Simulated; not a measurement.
P2W:

```xyz
6
Lattice="1.5824 -5.5800 0.0000 1.5824 5.5800 0.0000 0.0000 0.0000 4.9732" Properties=species:S:1:pos:R:3 pbc="T T T"
W     1.5824    4.5405    2.4866
W     1.5824   -4.5405    0.0000
P     1.5824    2.2543    1.4935
P     1.5824   -2.2543    3.9801
P     1.5824    0.7823    3.0670
P     1.5824   -0.7823    0.5804
```

Base run:

* Program: an electronic-structure code
* Functional: r2SCAN
* Potentials or basis: built-in PAW
* Cutoff: 500 eV (not typed: the program's choice for these potentials)
* k mesh: 9 × 9 × 6
* Occupations: fermi-dirac, width 0.05 eV
* Spin: no spin polarisation

Its results: band gap on the k mesh none (metal or under the smearing width); pressure 1.6 GPa; largest force 0.147 eV/Å.

Problem. The run is repeated on the same cell with these changes: functional from r2SCAN to LDA; cutoff from 500 eV (not typed: the program's choice for these potentials) to 420 eV (not typed: the program's choice for these potentials). What comes out?

Solution. Band gap on the k mesh none (metal or under the smearing width); pressure -5.3 GPa; largest force 0.242 eV/Å.

Caveats: spin-orbit coupling is left out, which moves the levels of the heavy elements; the PAW data sets come from PBE, with cores solved anew for the run's functional, which leaves a small shift of forces and pressure.

Wall times with 6 atoms in the input: LDA band structure, 42 s; r2SCAN band structure, 56 s. They ran on 2 threads of Arm Neoverse V2. Launch command: `dft run input.yaml --threads 2 --pin off --max-ram 5632MiB --backend cpu --events-out ev --progress --plain --runs-dir out`. Each time covers all that its run computed. The hosts were shared with other jobs. The program was a development build.
